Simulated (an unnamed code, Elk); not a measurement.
## Ba2N: computed DOS

```cif
data_structure
_symmetry_space_group_name_H-M 'R-3m:H'
_symmetry_Int_Tables_number 166
_cell_length_a 3.9908
_cell_length_b 3.9908
_cell_length_c 22.0790
_cell_angle_alpha 90.000
_cell_angle_beta 90.000
_cell_angle_gamma 120.000
_cell_volume 304.53
loop_
_atom_site_label
_atom_site_type_symbol
_atom_site_symmetry_multiplicity
_atom_site_Wyckoff_symbol
_atom_site_fract_x
_atom_site_fract_y
_atom_site_fract_z
_atom_site_occupancy
Ba1 Ba 6 c 0.33333 0.66667 0.93357 1
N1 N 3 a 0.00000 0.00000 0.00000 1
```

The runs use the primitive cell with vectors (1.995, 1.152, 7.360), (-1.995, 1.152, 7.360), (0.000, -2.304, 7.360) Å, to which the k mesh refers.

The cell is COD entry 1535917, as deposited and not checked against the literature; nothing was relaxed.

Spin–orbit coupling is left out, though it moves levels of the heavy atoms by tenths of an eV or more.

Method: DFT, PBE, all-electron APW+lo, Dirac cores, scalar-relativistic bands (Elk 11.2.3 with local patches).

Settings: a Γ-centred 8×8×8 k mesh, Fermi–Dirac smearing of 0.0136 eV, R·Kmax = 8 on the mean sphere radius, lmax = 10, no spin polarisation; Elk's stock basis has no local orbital for empty d or f shells, so empty levels can lie too high; the unnamed code's LAPW agrees with Elk's plain run of this crystal in finding no gap (where the two part, Elk's levels and gaps are left out).

States per eV and cell, averaged over 0.4 eV, from -12.8 to 6.6 eV, with energies (bin centres) from the Fermi level; empty bins are left out. The partial columns, the largest 5 alone, are parts inside the muffin-tin spheres by angular momentum, or the part between the spheres (interstitial), summed over atoms of an element.

| E (eV) | total | interstitial | Ba d | N p | Ba p | N s |
| --- | --- | --- | --- | --- | --- | --- |
| -12.7 | 6.59 | 0.62 | 0.00 | 0.01 | 5.95 | 0.00 |
| -11.2 | 3.01 | 0.41 | 0.04 | 0.00 | 0.99 | 1.55 |
| -10.8 | 2.18 | 0.29 | 0.03 | 0.00 | 0.72 | 1.12 |
| -3.1 | 0.03 | 0.01 | 0.00 | 0.01 | 0.00 | 0.00 |
| -2.7 | 0.82 | 0.40 | 0.06 | 0.29 | 0.01 | 0.00 |
| -2.3 | 3.52 | 1.56 | 0.31 | 1.40 | 0.08 | 0.00 |
| -2.0 | 6.96 | 2.62 | 0.70 | 3.22 | 0.24 | 0.00 |
| -1.6 | 4.11 | 1.45 | 0.42 | 2.00 | 0.17 | 0.00 |
| -1.2 | 0.23 | 0.12 | 0.02 | 0.08 | 0.01 | 0.00 |
| -0.8 | 0.53 | 0.41 | 0.03 | 0.05 | 0.03 | 0.00 |
| -0.4 | 0.97 | 0.73 | 0.07 | 0.08 | 0.06 | 0.00 |
| 0.0 | 1.71 | 1.22 | 0.28 | 0.09 | 0.08 | 0.00 |
| 0.4 | 2.07 | 1.44 | 0.44 | 0.07 | 0.09 | 0.00 |
| 0.7 | 3.32 | 2.21 | 0.80 | 0.08 | 0.15 | 0.01 |
| 1.1 | 2.83 | 1.84 | 0.70 | 0.12 | 0.12 | 0.01 |
| 1.5 | 2.96 | 1.91 | 0.73 | 0.15 | 0.11 | 0.01 |
| 1.9 | 2.20 | 1.37 | 0.58 | 0.12 | 0.08 | 0.00 |
| 2.3 | 3.14 | 1.85 | 0.85 | 0.23 | 0.11 | 0.01 |
| 2.7 | 2.16 | 1.19 | 0.71 | 0.13 | 0.04 | 0.01 |
| 3.1 | 2.71 | 1.47 | 0.94 | 0.15 | 0.04 | 0.02 |
| 3.4 | 3.04 | 1.60 | 1.11 | 0.17 | 0.04 | 0.02 |
| 3.8 | 3.30 | 1.65 | 1.28 | 0.21 | 0.04 | 0.02 |
| 4.2 | 4.16 | 2.05 | 1.64 | 0.24 | 0.05 | 0.04 |
| 4.6 | 3.16 | 1.54 | 1.27 | 0.15 | 0.05 | 0.04 |
| 5.0 | 3.44 | 1.58 | 1.47 | 0.16 | 0.05 | 0.05 |
| 5.4 | 3.67 | 1.66 | 1.61 | 0.15 | 0.07 | 0.05 |
| 5.8 | 3.89 | 1.74 | 1.71 | 0.16 | 0.09 | 0.05 |
| 6.1 | 4.07 | 1.81 | 1.71 | 0.25 | 0.11 | 0.03 |
| 6.5 | 3.25 | 1.42 | 1.39 | 0.20 | 0.08 | 0.02 |

Q: Which of the resolved shells contributes most within 0.3 eV of the Fermi level?

A: Ba d, with 18 % of all states there; N p follows with 5 %.

Wall time with 3 atoms in the input: unnamed code, 89 s on one thread of Arm Neoverse V1. The unnamed code was a development build.
